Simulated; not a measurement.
**Ag under changes of volume**

One of the cells (18.154 Å³/atom); the others are scaled copies at fixed shape and fractional positions:

```
CELL_PARAMETERS angstrom
-1.65565 1.65565 1.65565
1.65565 -1.65565 1.65565
1.65565 1.65565 -1.65565
ATOMIC_POSITIONS crystal
Ag 0.00000 0.00000 0.00000
```

This isn't the form of Ag at room conditions, which is fcc.

```yaml
Program: an electronic-structure code
Functional: r2SCAN
Potentials_or_basis: all-electron LAPW, scalar-relativistic
Cutoff: 244 eV (chosen from the basis error)
Basis_error_allowed: 0.001 eV/atom
k_mesh: 11 × 11 × 11
Occupations: fermi-dirac, width 0.05 eV
Spin: no spin polarisation
```

```csv
volume (Å³/atom),energy over the lowest point (meV/atom),pressure (GPa)
17.065,2.55,2.3
17.428,0.00,0.0
17.791,?,?
18.154,8.76,-3.7
18.517,18.90,-5.2
18.880,32.19,-6.5
19.243,48.26,-7.6
```

Task: What does the run at 17.791 Å³/atom give?

Result: Energy over the lowest point 2.27 meV/atom; pressure -2.0 GPa.

Worked out: A Birch-Murnaghan fit of order 3 (a polynomial in V^(-2/3)) to the other rows has its minimum at 17.43 Å³/atom with B0 = V·E''(V) = 102 GPa and B' = 5.6. It gives 2.28 meV/atom at 17.791 Å³/atom, against the run's 2.27, and -dE/dV = -2.0 GPa, against -2.0.

Energies are extrapolated to zero smearing.

Time and hardware: 7 timed runs behind this (r2SCAN single point) took 4.8 to 5.4 s of wall time each (median 5.2 s), on one thread of Arm Neoverse V1. Launch command: `dft run input.yaml --threads 1 --pin off --max-ram 3072MiB --backend cpu --events-out ev --progress --plain --runs-dir out`. The hosts were shared, and the program was a development build.
